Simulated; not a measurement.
Relax this structure to zero stress and force, keeping its symmetry:

```cif
data_structure
_symmetry_space_group_name_H-M 'Pm-3m'
_symmetry_Int_Tables_number 221
_cell_length_a 3.5761
_cell_length_b 3.5761
_cell_length_c 3.5761
_cell_angle_alpha 90.000
_cell_angle_beta 90.000
_cell_angle_gamma 90.000
_cell_volume 45.73
loop_
_atom_site_label
_atom_site_type_symbol
_atom_site_symmetry_multiplicity
_atom_site_Wyckoff_symbol
_atom_site_fract_x
_atom_site_fract_y
_atom_site_fract_z
_atom_site_occupancy
Li1 Li 1 b 0.50000 0.50000 0.50000 1
Pb1 Pb 1 a 0.00000 0.00000 0.00000 1
```

Theory: DFT PBE+D3(BJ), scalar-relativistic, plane waves, PAW.

Settings: cutoff 420 eV, Γ-centred mesh 12×12×12 on the computed 2-atom cell, Gaussian smearing of 0.10 eV; no spin polarisation.

**Question.** What does it relax to?

**Answer.** The volume falls by 1.51 Å³/atom to 21.36 Å³/atom, and the energy falls by 11.1 meV/atom. Final structure:
Space group Pm-3m (No. 221). a = 3.496 Å, b = 3.496 Å, c = 3.496 Å, α = 90.00°, β = 90.00°, γ = 90.00°
```json
{"atom": "Li", "site": "1b", "symmetry": "m-3m", "x": "0.5000", "y": "0.5000", "z": "0.5000"}
{"atom": "Pb", "site": "1a", "symmetry": "m-3m", "x": "0.0000", "y": "0.0000", "z": "0.0000"}
```

Course of the relaxation (steps run on the plane waves of an earlier cell, and the basis is chosen afresh near the end, so energy and pressure can step there; trial steps that raised the energy were taken back; energies are free energies):

```json
{"step": "1", "E − E_final (meV/atom)": "11.1", "P (GPa)": "-2.21", "V (Å³/atom)": "22.87"}
{"step": "2", "E − E_final (meV/atom)": "0.3", "P (GPa)": "0.51", "V (Å³/atom)": "21.08"}
{"step": "3", "E − E_final (meV/atom)": "-0.1", "P (GPa)": "-0.06", "V (Å³/atom)": "21.39"}
{"step": "4", "E − E_final (meV/atom)": "-0.1", "P (GPa)": "0.00", "V (Å³/atom)": "21.36"}
{"step": "5", "E − E_final (meV/atom)": "0.0", "P (GPa)": "0.00", "V (Å³/atom)": "21.36"}
```

Spin–orbit coupling is left out, which can shift energies with elements as heavy as these.

Run time: the PBE+D3(BJ) cell relaxation behind this (2 atoms in its input) needed 16 s of wall time on one thread (processor not recorded). Launch command: `dft run input.yaml --threads 1 --pin off --max-ram 2560MiB --backend cpu --events-out ev --progress --plain --runs-dir out`. The program was a development build.
